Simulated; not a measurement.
**Rb₂Te (Fm-3m): gap, valleys and masses**

```xyz
3
Lattice="0.0000 4.2129 4.2129 4.2129 0.0000 4.2129 4.2129 4.2129 0.0000" Properties=species:S:1:pos:R:3 pbc="T T T"
Rb    2.1065    2.1065    2.1065
Rb    6.3194    6.3194    6.3194
Te    0.0000    0.0000    0.0000
```

Conventional cell: a = 8.426 Å, b = 8.426 Å, c = 8.426 Å, α = 90.00°, β = 90.00°, γ = 90.00°. Rb (atom 1) is surrounded by 4 Te at 3.65 Å. Te (atom 3) has 8 Rb at 3.65 Å as nearest neighbours.

Unless marked otherwise, the numbers come from PBEsol, all-electron LAPW, with spin-orbit coupling. k mesh 6×6×6, fixed occupations, basis error target 1 meV/atom. The cell was relaxed by PAW under this functional, which moved its volume by -5 % from the database entry's. This phase needn't be the one found at ambient conditions.

Extrema are searched on a 6×6×6 mesh and refined by Newton steps; masses come from band slopes 0.005 Å⁻¹ away, 1/m* = (1/ħ²) d²E/dk², negative for holes (the finite step makes the lightest masses up to about 3 % heavy). k is in units of the reciprocal vectors.

Where are the band edges, and is the gap direct?

The valence maximum lies at X (0.000, -0.500, -0.500) and the conduction minimum at Gamma (0.000, 0.000, 0.000), so the Kohn-Sham gap of 1.715 eV is indirect; the least direct gap on the mesh is 1.952 eV. A further valence extremum at L (0.000, 0.000, -0.500) lies 0.073 eV from the edge (4 equivalent points).

What are the electron masses at the edge?

The principal masses are 0.29, 0.29, 0.29 mₑ. One valley has a density-of-states mass (m₁m₂m₃)^(1/3) = 0.29; the direction-averaged conductivity mass 3/Σ(1/mᵢ) is 0.29 mₑ.

What are the hole masses at the edge?

The principal masses are 1.68, 1.68, 3.86 mₑ. One valley has a density-of-states mass (m₁m₂m₃)^(1/3) = 2.22; 3 valleys give N^(2/3) times that, 4.61; the direction-averaged conductivity mass 3/Σ(1/mᵢ) is 2.07 mₑ.

What electronic dielectric constant and refractive index follow from the same bands (independent particles)?

ε∞ = (4.15, 4.15, 4.15), so n ≈ √ε∞ = 2.04 (mean over directions) well under the gap and the normal reflectivity is ((n − 1)/(n + 1))² = 0.117. Local fields, left out here, lower ε∞ by several per cent.

What gap does PAW give in the same cell?

1.715 eV, 0 meV from the LAPW value.

What does spin-orbit coupling change?

The gap goes from 1.904 to 1.715 eV. The valence levels at the maximum lie at 0.000, -0.307, -1.121 eV (pairs).

Keep in mind: semilocal gaps are low, and what follows the gap (onsets, screening, light masses) shifts with it; the frozen-core PAW files of the compared runs were fitted under PBE, their cores solved anew for this functional.

Timing: 4 timed runs behind this (inputs of 3 atoms) took 12 s to 7.1 min of wall time each, on 2 threads of Arm Neoverse N1. Of these: PBEsol band structure with spin-orbit coupling, 7.1 min. Launch command: `dft run input.yaml --threads 2 --pin off --max-ram 6144MiB --backend cpu --events-out ev --progress --plain --runs-dir out`. The hosts were shared with other jobs. The program was a development build.
